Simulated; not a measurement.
CF₂ on several surfaces: where does it stick?

Plane-wave DFT, PBE+D3(BJ), scalar-relativistic PAW potentials, cutoff 420 eV, no spin-orbit coupling; no spin polarisation. One CF₂ on the relaxed slab of each surface, relaxed from 2 starts; the lowest end is kept. E_ads counts from the clean slab and the free molecule, negative is bound, no zero-point or thermal terms.

| surface | area per molecule (Å²) | slab thickness (Å) |
| --- | --- | --- |
| ZnO (P6_3mc)(100), top plane ZnO | 34 | 6.6 |
| Si₃N₄ (P6_3/m)(100), top plane Si closed with OH | 44 | 5.4 |
| Si (Fd-3m)(111), top plane Si closed with H | 51 | 3.9 |

Problem. Order the surfaces by binding, and say what becomes of the molecule.

Solution.
| surface | E_ads (eV) | ends as | lowest atom over the slab (Å) |
| --- | --- | --- | --- |
| ZnO (P6_3mc)(100), top plane ZnO | -2.25 | one piece | 0.97 |
| Si₃N₄ (P6_3/m)(100), top plane Si closed with OH | -0.38 | one piece | 0.34 |
| Si (Fd-3m)(111), top plane Si closed with H | -0.12 | one piece | 1.77 |

Problem. What does that mean for selective growth or etching at 500 K?

Solution. Where it stays in one piece the residence time is τ = 10⁻¹³ s × exp(−E_ads/k_BT): ZnO (P6_3mc)(100), top plane ZnO 10^10 s, Si₃N₄ (P6_3/m)(100), top plane Si closed with OH 10^-9 s, Si (Fd-3m)(111), top plane Si closed with H 10^-12 s. Times of over a second mean that it doesn't desorb within a process step: it stays, reacts or is displaced. The spread of 2.13 eV between the strongest and the weakest surface is 49 k_BT, which favours ZnO (P6_3mc)(100), top plane ZnO. Selectivity in a process also hangs on barriers, coverage, defects and the groups that really cover the surface; few starts were tried, so lower ends can exist.

Slabs are thin, meshes coarse (errors of a tenth or two of an eV), and their faces ideal or simply closed, not reconstructed as in a reactor.

Cost: about 130 core-minutes for the runs cited, on Intel Xeon 6975P-C (Granite Rapids), AMD EPYC 9R45 (Zen 5) (shared hosts).